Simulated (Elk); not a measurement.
## Doping GaIr through the nuclear charge of Ga

The nuclei carry fractional charges, and the cell as many electrons: an alchemical model of alloying.

The cell is held:

```
cell (Å)
  3.0040 0.0000 0.0000
  0.0000 3.0040 0.0000
  0.0000 0.0000 3.0040
atom  nuclear charge  fractional position
  1  31.00  0.0000 0.0000 0.0000
  2  77.00  0.5000 0.5000 0.5000
```

The cell is entry 1523837 of the Crystallography Open Database, unrelaxed.

Computed with Elk 11.2.3 (with local patches); functional PBE, scalar-relativistic. Settings: a Γ-centred 10×10×10 k mesh, Fermi–Dirac smearing of 0.054 eV, R·Kmax = 7.5, lmax = 8, sphere radii Ga 2.15, Ir 2.51 bohr, no spin polarisation. Methods: all-electron APW+lo with Dirac cores.

Spin–orbit coupling is left out of the bands (the Dirac cores keep it), which matters for the heavy atoms. Elk's basis wasn't converged run by run.

Atom 1 changes charge, and the electrons follow. A fractional atom takes the basis of the next heavier element. The Ir 5s level counts as depth below the Fermi level (valence top where gapped). N(EF) comes from the interpolated density of states, gaps from the mesh and a band path.

| charges | gap (eV) | N(EF), interpolated DOS (states/eV/atom) | sphere electrons − Z, atom 1 | interstitial electrons | Ir 5s (eV) |
| --- | --- | --- | --- | --- | --- |
| 30.80 (Zn–Ga) | 0.00 | 0.12 | -1.695 | 3.079 | 92.36 |
| 30.90 (Zn–Ga) | 0.00 | 0.19 | ? | 3.100 | 92.52 |
| 31.00 (Ga) | 0.00 | 0.34 | -1.752 | 3.120 | 92.64 |
| host + -0.10 e on a uniform background | 0.00 | 0.19 | -1.774 | 3.088 | 92.52 |

(1) Give the missing entry: row "30.90 (Zn–Ga)", column "sphere electrons − Z, atom 1".

(2) Test the rigid-band picture on the row 30.90 (Zn–Ga).

Results:

(1) -1.722.

(2) It removes 0.10 electrons a cell. With a mean N(EF) of 0.54 states/eV a cell, rigid bands would move the Fermi level by -0.19 eV. The Ir 5s level deepens by -0.12 eV. The two needn't agree, since the added charge also shifts the potential at the watched atom.

Timing: 4 timed runs behind this (inputs of 2 atoms) needed 33 to 34 s of wall time each, on one thread of Intel Xeon Platinum 8375C (Ice Lake). Launch command: `OMP_NUM_THREADS=1 elk`. The machines were shared, so the times are rough.
